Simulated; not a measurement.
**Calculated 75As nuclear quadrupole resonance for Sr₃As₂O₈**

Cell: a computed structure from the Materials Project (it need not be an observed phase), taken as it stands.

Space group R-3m:H (No. 166); a = 5.5967, c = 20.0986 Å, γ = 120.00°.

| site | Wyckoff | site symmetry | x | y | z |
| --- | --- | --- | --- | --- | --- |
| Sr1 | 3a | -3m | 0.0000 | 0.0000 | 0.0000 |
| Sr2 | 6c | 3m | 0.0000 | 0.0000 | 0.2030 |
| As | 6c | 3m | 0.0000 | 0.0000 | 0.5937 |
| O6 | 18h | .m | 0.8346 | 0.1654 | 0.4345 |
| O8 | 6c | 3m | 0.0000 | 0.0000 | 0.6775 |

One atom of each set is listed; the run and its k-mesh use a cell of 13 atoms with edges of 7.44, 7.44, 7.44 Å.

Level of theory: DFT, PBE, plane waves and PAW, scalar-relativistic, 420 eV cutoff, Γ-centred 5×5×5 k-points, Fermi–Dirac smearing 0.02 eV.

75As: I = 3/2, Q = 311.0 mb (year-2017 value). Static lattice, zero field.

**Question.** Predict the zero-field 75As lines of each site.

**Answer.** For I = 3/2 there is one line, ν = (|C_Q|/2)(1 + η²/3)^½.

```
site  atoms  V_zz (10²¹ V/m²)  C_Q (MHz)     η  line frequencies (MHz)
  As      2             -1.43      -10.8  0.00                    5.39
```

An axis of threefold or higher order runs through As, so V_zz lies along it and η is zero.

The largest force is 0.4 eV/Å, so the atoms aren't at the calculated equilibrium and relaxing them would move these values.

Hardware: 1 thread of AMD EPYC 9R45 (Zen 5) (x86_64; 90 cores open to the job, memory cap 2.5 GiB, no GPU), a shared host with a load of 0.5 a core. Wall time 8.2 s, CPU time 8 s, peak memory 0.7 GiB.
